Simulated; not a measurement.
The system is TlBr.

```
Tl Br
1.0
     3.98000    0.00000    0.00000
     0.00000    3.98000    0.00000
     0.00000    0.00000    3.98000
Tl Br
1 1
Direct
  0.00000 0.00000 0.00000
  0.50000 0.50000 0.50000
```

```yaml
Program: an electronic-structure code
Task: relaxation of cell and atoms
Functional: PBE
Potentials_or_basis: all-electron LAPW, relativistic spinors
Basis_error_allowed: 0.001 eV/atom
k_mesh: 5 × 5 × 5
Occupations: fermi-dirac, width 0.05 eV
Spin: spin-orbit coupling, no magnetisation
```

At the start: volume 31.52 Å³/atom.

Question: Where does the relaxation end?

Answer: Over 4 steps the energy falls by 4.6 meV/atom and the volume is 32.95 Å³/atom (+4.5 %); space group Pm-3m (No. 221, to 0.05 Å).

Step by step:
```
step  energy change (eV)  largest force (eV/Å)  volume (Å³)
   1              0.0000                0.0000        63.04
   2             -0.0073                0.0000        64.66
   3             -0.0091                0.0000        65.89
   4             -0.0091                0.0000        65.89
```

Final structure:
```cif
data_structure
_symmetry_space_group_name_H-M 'P 1'
_symmetry_Int_Tables_number 1
_cell_length_a 4.0391
_cell_length_b 4.0391
_cell_length_c 4.0391
_cell_angle_alpha 90.000
_cell_angle_beta 90.000
_cell_angle_gamma 90.000
_cell_volume 65.89
loop_
_atom_site_label
_atom_site_type_symbol
_atom_site_fract_x
_atom_site_fract_y
_atom_site_fract_z
_atom_site_occupancy
Tl1 Tl 0.00000 0.00000 0.00000 1
Br1 Br 0.50000 0.50000 0.50000 1
```

Time and hardware: the PBE cell relaxation with spin-orbit coupling behind this (2 atoms in its input) took 69 s on one thread of Intel Xeon Platinum 8175M (Skylake/Cascade Lake), with a peak memory of 0.44 GiB. Launch command: `dft run input.yaml --threads 1 --pin off --max-ram 3072MiB --backend cpu --events-out ev --progress --plain --runs-dir out`. The host was shared with other jobs. The program was a development build.
